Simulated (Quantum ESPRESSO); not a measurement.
Runs of Quantum ESPRESSO 7.5 on TiPbO3. Symmetry: Pm-3m, No. 221, cubic system. Conventional cell: a = 3.969 Å, b = 3.969 Å, c = 3.969 Å, α = 90.00°, β = 90.00°, γ = 90.00°. Around Pb (site symmetry m-3m) lie 12 O at 2.81 Å. Around Ti (site symmetry m-3m) lie 6 O at 1.98 Å. O (site symmetry 4/mmm) has 2 Ti at 1.98 Å as nearest neighbours. Measurements of this composition are mostly on another form, of space group No. 99.

```csv
task,level,potentials or basis,spin,U,cell,k mesh,mixing beta,start of the occupations,hubbard projectors,q mesh,pressure (GPa)
dielectric tensor,PBEsol,PseudoDojo 0.4 FR PBEsol standard,"SOC, no magnetisation",-,as given,"6 × 6 × 6, shifted",0.5,-,-,-,(a)
phonons,RPBE,PseudoDojo 0.4.1 SR PBE standard,off,-,relaxed,"6 × 6 × 6, shifted",0.5,-,-,-,0.0
phonons,BLYP,PseudoDojo 0.4.1 SR PBE standard,off,-,relaxed,"6 × 6 × 6, shifted",0.5,-,-,-,0.0
Hubbard U by linear response,PBEsol+U,PseudoDojo 0.4.1 SR PBEsol standard,off,Ti d U = 5 eV,as given,6 × 6 × 6,0.3,default,ortho-atomic,1 × 1 × 1,-5.1
```

Alike in all rows: cutoff (eV) 1143; smearing fermi-dirac 0.05 eV.

Task: Fill in the values left out.

Result: (a) -6.8.

Caveats: the potentials were made for another functional, which shifts forces and pressure (some runs); some modes are imaginary (some runs); the cell is more than 3 GPa from zero pressure, which shifts response properties (some runs); the computed U isn't converged in cell size (some runs).

Runs at the PBE level aren't shown here.

Timing: 4 timed runs behind this needed 4.3 to 28 min of wall time each, on one thread of Arm Neoverse V1 or Arm Neoverse V2. Of these: BLYP phonon run, 23 min; RPBE phonon run, 28 min. Each time covers all that its run computed. The hosts were shared with other jobs.
